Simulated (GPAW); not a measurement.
Write an ASE script for GPAW 26.7.0 that does the following.

| Property | Result |
| --- | --- |
| Task | G0W0 quasiparticle levels |
| Functional | LDA |
| Potentials or basis | the program's PAW data sets (release 1.2.1) made for this functional |
| Cutoff | 450 eV |
| Basis | pw |
| k mesh | 6 × 6 × 6 |
| Occupations | fermi-dirac, width 0.001 eV |
| Spin | no spin polarisation |
| Response ecut | 200 eV |
| Frequency | ppa |
| Extrapolate | yes |
| Qp bands | 2 |
| Integrate gamma | WS |
| Maxiter | 150 |
| Vertex | none |
| All k | no |
| Response bands | 259 |

The system is Si.

```xyz
2
Lattice="0.0000 2.7219 2.7219 2.7219 0.0000 2.7219 2.7219 2.7219 0.0000" Properties=species:S:1:pos:R:3 pbc="T T T"
Si    2.7219    2.7219    2.7219
Si    4.0828    4.0828    4.0828
```

One way to write it, as run:

run.py

```python
import json
import numpy as np
from ase import Atoms
from ase.dft.bandgap import bandgap
from ase.io import write
from gpaw import GPAW, PW
from gpaw.response.g0w0 import G0W0

atoms = Atoms(['Si', 'Si'],
              cell=[[0.0, 2.7218511865, 2.7218511865],
                    [2.7218511865, 0.0, 2.7218511865],
                    [2.7218511865, 2.7218511865, 0.0]],
              scaled_positions=[[0.5, 0.5, 0.5],
                                [0.75, 0.75, 0.75]],
              pbc=True)

calc = GPAW(mode=PW(450),
            xc='LDA',
            kpts={'size': (6, 6, 6), 'gamma': True},
            occupations={'name': 'fermi-dirac', 'width': 0.001},
            nbands=11,
            convergence={'density': 1e-06},
            maxiter=150,
            txt='gpaw.txt')
atoms.calc = calc
energy = atoms.get_potential_energy()
calc.write('gs.gpw')
write('result.traj', atoms)
print(f'Energy: {energy:.6f} eV')
print('Fermi level:', round(calc.get_fermi_level(), 4), 'eV')
print(f'Gap: {bandgap(calc)[0]:.4f} eV, direct: {bandgap(calc, direct=True)[0]:.4f} eV')

calc.diagonalize_full_hamiltonian(nbands=263)
calc.write('full.gpw', mode='all')

ibz = calc.get_ibz_k_points()
gap, vbm, cbm = bandgap(calc, output=None)
gap, direct, _ = bandgap(calc, direct=True, output=None)
gamma = int(np.abs(ibz).sum(1).argmin())
kpts = sorted({gamma, vbm[1], cbm[1], direct[1]})
gw = G0W0(calc='full.gpw',
          filename='gw',
          ecut=200,
          ecut_extrapolation=True,
          relbands=(-2, 2),
          kpts=kpts,
          integrate_gamma='WS',
          ppa=True)
gw.calculate()
results = {mode: {key: np.asarray(r[key]).tolist() for key in ['f', 'eps', 'vxc', 'exx', 'sigma', 'Z', 'qp', 'sigma_eskn']}
           for mode, r in gw.all_results.items()}
json.dump({'kpts': ibz[kpts].tolist(), 'results': results}, open('gw.json', 'w'))
for mode, r in results.items():
    f, qp = np.array(r['f']), np.array(r['qp'])
    print(mode, 'quasiparticle energies (eV):')
    print(qp.round(3))
    print(mode, 'gap:', round(qp[f < 0.5].min() - qp[f > 0.5].max(), 4), 'eV')
```

Potentials or basis: the program's PAW data sets (release 1.2.1) made for this functional, pw.

Command:

```bash
$ OMP_NUM_THREADS=1 python run.py
```

Results of the run:

```yaml
Band_gap_on_the_k_mesh_mean-field_level: 0.62 eV, indirect (least direct gap 2.52 eV)
Quasiparticle_gap: 1.20 eV
Least_direct_quasiparticle_gap: 3.20 eV
```

Caveat: the quasiparticle gap is taken among the few k points that were corrected; the long-wavelength limit can be off by a per cent or two.

Wall time 31 min on 1 thread of Arm Neoverse V2, with other jobs on the host, peak memory 0.38 GiB.
